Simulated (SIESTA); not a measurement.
**WSeS under changes of volume**

One of the cells (34.673 Å³/atom); the others are scaled copies at fixed shape and fractional positions:

```xyz
6
Lattice="3.2478 0.0000 0.0000 -1.6239 2.8127 0.0000 0.0000 0.0000 22.7734" Properties=species:S:1:pos:R:3 pbc="T T T"
W     0.0000    1.8751   10.2781
W     0.0000    0.0000    3.4285
Se    0.0000    0.0000    8.5902
Se    0.0000    0.0000   11.9647
S     0.0000    1.8751    4.9669
S     0.0000    1.8751    1.8912
```

```yaml
Program: SIESTA 5.4.2
Functional: PBEsol
Potentials_or_basis: PseudoDojo 0.4 standard (PBEsol files)
Basis: DZP (energy shift 0.003 Ry; two zetas on semicore shells)
Grid_cutoff: 800 Ry
Energy_shift: 0.003 Ry
k_mesh: 7 × 7 × 2
Occupations: fermi-dirac, width 0.05 eV
Spin: no spin polarisation
```

```csv
volume (Å³/atom),energy over the lowest point (meV/atom),gap on the mesh (eV),largest force (eV/Å)
32.593,47.77,1.59,2.124
33.286,22.80,1.53,1.657
33.980,7.24,1.48,1.230
34.673,0.00,1.43,0.838
35.367,0.33,1.39,0.466
36.060,7.36,1.34,0.383
36.754,?,?,?
```

What does the run at 36.754 Å³/atom give?

Energy over the lowest point 20.45 meV/atom; gap on the mesh 1.27 eV; largest force 0.683 eV/Å.

Worked out: A Birch-Murnaghan fit of order 3 (a polynomial in V^(-2/3)) to the other rows has its minimum at 34.99 Å³/atom with B0 = V·E''(V) = 83 GPa and B' = 4.6 at fixed shape and positions, which overstates the stiffness. It gives 20.44 meV/atom at 36.754 Å³/atom, against the run's 20.45. A straight line through the other rows of the gap, of slope -2.43 eV per unit of ln V, extrapolates to 1.29 eV, against the run's 1.27.

Energies are extrapolated to zero smearing.

Caveats: short orbitals over semicore shells can move pressures by several GPa; spin-orbit coupling is left out, which moves the levels of the heavy elements; the basis of atomic orbitals isn't converged, which shifts pressures, moduli and gaps.

A mesh can miss the band edges.

Timing: 7 timed runs behind this (PBEsol single point; inputs of 6 atoms) took 1.8 min of wall time each, on one thread of Arm Neoverse V1. Launch command of the longest: `siesta WSeS.fdf > WSeS.out 2>&1`. The hosts were shared, so the times are rough.
